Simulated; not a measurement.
Crystal: BiPd.

```
Bi Pd
1.0
     4.23000    0.00000    0.00000
    -2.11500    3.66329    0.00000
     0.00000    0.00000    5.69000
Bi Pd
2 2
Direct
  0.66667 0.33333 0.75000
  0.33333 0.66667 0.25000
  0.00000 0.00000 0.50000
  0.00000 0.00000 0.00000
```

Measurements of this composition are mostly on another form, of space group No. 4.

Base run:

| Property | Result |
| --- | --- |
| Program | unnamed code |
| Functional | PBEsol |
| Potentials or basis | all-electron LAPW, scalar-relativistic |
| Cutoff | 256 eV |
| Density cutoff | 1025 eV |
| Basis error allowed | 0.001 eV/atom |
| k mesh | 7 × 7 × 5 |
| Occupations | fermi-dirac, width 0.05 eV |
| Spin | no spin polarisation |

Its results: pressure 0.4 GPa.

Task: The run is repeated on the same cell with these changes: functional from PBEsol to LDA; basis error allowed from 0.001 eV/atom to 0.002 eV/atom. What comes out?

Result: Pressure -2.5 GPa.

Not every run made on this cell is shown here.

Wall-clock times with 4 atoms in the input: PBEsol single point, 26 s on 2 threads of Arm Neoverse V1; LDA band structure, 61 s on 2 threads of Intel Xeon at 2.5 GHz (Skylake/Cascade Lake). This isn't a like-for-like benchmark. The hosts were shared, and the program was a development build.
